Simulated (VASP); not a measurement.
# BiO under changes of volume

One of the cells (21.198 Å³/atom); the others are scaled copies at fixed shape and fractional positions:

```
CELL_PARAMETERS angstrom
1.98665 1.14699 3.10099
-1.98665 1.14699 3.10099
0.00000 -2.29398 3.10099
ATOMIC_POSITIONS crystal
Bi 0.00731 0.00731 0.00731
O 0.26769 0.26769 0.26769
```

The cell comes from a database or a generator and needn't be the stable form of this composition.

```yaml
Program: VASP 6.6.1
Functional: PBE
Dispersion: D3(BJ)
Potentials_or_basis: VASP PAW PBE potentials, release 64 (Bi_d, O)
Cutoff: 520 eV
k_mesh: 8 × 8 × 8
Occupations: fermi-dirac, width 0.05 eV
Spin: no spin polarisation
```

| volume (Å³/atom) | energy over the lowest point (meV/atom) | pressure (GPa) | largest force (eV/Å) |
| --- | --- | --- | --- |
| 20.350 | 10.72 | 3.8 | 0.018 |
| 20.774 | 2.87 | 1.8 | 0.008 |
| 21.198 | 0.00 | 0.1 | 0.002 |
| 21.622 | 1.57 | -1.5 | 0.011 |
| 22.046 | ? | ? | ? |

Task: What does the run at 22.046 Å³/atom give?

Result: Energy over the lowest point 7.12 meV/atom; pressure -2.9 GPa; largest force 0.020 eV/Å.

Worked out: A Birch-Murnaghan fit of order 2 (a polynomial in V^(-2/3)) to the other rows has its minimum at 21.25 Å³/atom with B0 = V·E''(V) = 84 GPa at fixed shape and positions, which overstates the stiffness. It gives 7.21 meV/atom at 22.046 Å³/atom, against the run's 7.12, and -dE/dV = -2.8 GPa, against -2.9.

Energies are extrapolated to zero smearing.

Caveats: an odd number of electrons without spin polarisation forces a metal; a magnetic or distorted state may lie lower; pairwise dispersion overbinds metals, which lowers pressure and volume.

Time and hardware: 5 timed runs behind this (PBE+D3(BJ) equation of state; inputs of 2 atoms) needed 32 to 41 s of wall time each (median 38 s), on one MPI rank of Intel Xeon Platinum 8259CL (Skylake/Cascade Lake). Launch command: `mpirun -np 1 vasp_std > vasp.out`. The hosts were shared with other jobs, which can slow a run.
